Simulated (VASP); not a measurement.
Runs of VASP 6.6.1 on BeTe. The structure is cubic, space group F-43m (No. 216). Conventional cell: a = 5.540 Å, b = 5.540 Å, c = 5.540 Å, α = 90.00°, β = 90.00°, γ = 90.00°. Around Be (site symmetry -43m) lie 4 Te at 2.40 Å. Around Te (site symmetry -43m) lie 4 Be at 2.40 Å. 

```tsv
task	cell	smearing	gap on the mesh (eV)	pressure (GPa)	largest force (eV/Å)
single point	xy shear strain of -3 %	fermi-dirac 0.03 eV	(b)	4.5	0.18
single point	as given	tetrahedron	1.87	4.5	-
single point	as given	methfessel-paxton 0.15 eV	1.87	(a)	-
electric field gradients	atom 1 (Be) moved by [0.017321, 0.017321, 0.017321] A, crystal datasets	fermi-dirac 0.03 eV	1.76	4.5	0.22
```

Alike in all rows: level PBE; potentials or basis VASP PAW PBE potentials, release 64 (Be, Te); no spin polarisation; k mesh 11 × 11 × 11; cutoff (eV) 520.

**Question.** Fill in the values left out.

**Answer.** (a) 4.4; (b) 1.77.

Caveats: spin-orbit coupling is left out, which moves the levels of the heavy elements; an odd mesh through Γ misses points on the zone boundary, where band edges often lie.

A k mesh can miss the band edges, and the runs leave out spin-orbit coupling on Te.

Time and hardware: 4 timed runs behind this (inputs of 2 atoms) needed 13 to 44 s of wall time each, on one MPI rank of Intel Xeon 6975P-C (Granite Rapids). Launch command: `mpirun -np 1 vasp_std > vasp.out`. The hosts were shared, so the times are rough.
